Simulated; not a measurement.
Structure: BaCuTeF (P4/nmm) from a database structure, at its r2SCAN minimum. It is tetragonal, P4/nmm (No. 129); conventional cell a = 4.419 Å, c = 9.429 Å, 23.01 Å³ an atom. Around Ba lie 4 F at 2.66 Å and 4 Te at 3.57 Å; around Cu lie 4 Te at 2.67 Å; around Te lie 4 Cu at 2.67 Å and 4 Ba at 3.57 Å; around F lie 4 Ba at 2.66 Å.

The questions ask for values computed with an electronic-structure code on this geometry. Calculated for a static, non-magnetic cell.

Given (6×6×4 mesh): r2SCAN gives a direct gap of 1.23 eV at Γ.

Q: How does the gap change from r2SCAN to PBE+SOC (6×6×4)?

A: The PBE+SOC gap is direct at Γ: 0.79 eV. Spin-orbit coupling itself accounts for -0.167 eV. The gap differs by -0.44 eV from r2SCAN's.

Q: What does HSE06 give for the gap (4×4×2 mesh)?

A: With HSE06 the gap is 1.95 eV and direct, at Γ. The gap differs by +0.72 eV from r2SCAN's.

Q: Order these levels by the gap that they give, smallest first.
A. PBE
B. HSE06
C. r2SCAN
D. PBE0

A: A (0.95 eV), C (1.23 eV), B (1.95 eV), D (2.63 eV).

Only the levels marked +SOC include spin-orbit coupling.

The meshes of the hybrids are coarse, so their gaps aren't converged to the digits shown.

Run times: 7 timed runs behind this (inputs of 8 atoms) took 18 s to 2.6 min of wall time each (median 98 s), on 4 threads of Arm Neoverse V1. Of these: PBE band structure, 18 s; PBE0 single point, 2.6 min. The times give a sense of scale, and aren't a controlled comparison. The hosts were shared with other jobs. The program was a development build.
